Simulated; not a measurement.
**Cs₂MgFeC₆N₆ — ¹⁴N nuclear quadrupole resonance**

Cell: a Materials Project structure (computed, not necessarily an observed phase), taken as it stands.

Space group Fm-3m (No. 225); a = 10.4749 Å.

| site | Wyckoff | site symmetry | x | y | z |
| --- | --- | --- | --- | --- | --- |
| Cs | 8c | -43m | 0.2500 | 0.2500 | 0.2500 |
| Mg | 4b | m-3m | 0.5000 | 0.5000 | 0.5000 |
| Fe | 4a | m-3m | 0.0000 | 0.0000 | 0.0000 |
| C | 24e | 4m.m | 0.5000 | 0.8203 | 0.5000 |
| N | 24e | 4m.m | 0.5000 | 0.5000 | 0.7076 |

One atom of each set is listed; the run and its k-mesh use a cell of 16 atoms with edges of 7.41, 7.41, 7.41 Å.

The numbers come from a DFT calculation (r2SCAN, plane waves and PAW, scalar-relativistic, collinear spin, 500 eV cutoff, Γ-centred 6×6×6 k-points, Fermi–Dirac smearing 0.05 eV). Start moments as typed (μB): 3 on each Fe, none on the rest.

¹⁴N: I = 1, Q = 20.44 mb (year-2017 value). Static lattice, zero field.

Task: Predict the zero-field ¹⁴N lines of each site.

Result: For I = 1 the lines are ν± = (3/4)|C_Q|(1 ± η/3) and ν₀ = |C_Q|η/2.

```json
{"site": "N", "atoms": "6", "V_zz (10²¹ V/m²)": "-5.82", "C_Q (MHz)": "-2.88", "η": "0.00", "line frequencies (MHz)": "2.16"}
```

An axis of threefold or higher order runs through N, so V_zz lies along it and η is zero.

The largest force is 1.3 eV/Å, so the atoms aren't at the calculated equilibrium and relaxing them would move these values. The program didn't check the stability of this electronic state in full, so a lower one may lie near. The start moments die out, and the run ends without spin.

The run behind this (16 atoms in its input) took 3.4 min (wall time) on one thread of Arm Neoverse V2. The command was `dft run input.yaml --threads 1 --pin off --max-ram 2560MiB --backend cpu --events-out ev --progress --plain --runs-dir out`. The host was shared, so the time is rough. The program was a development build.
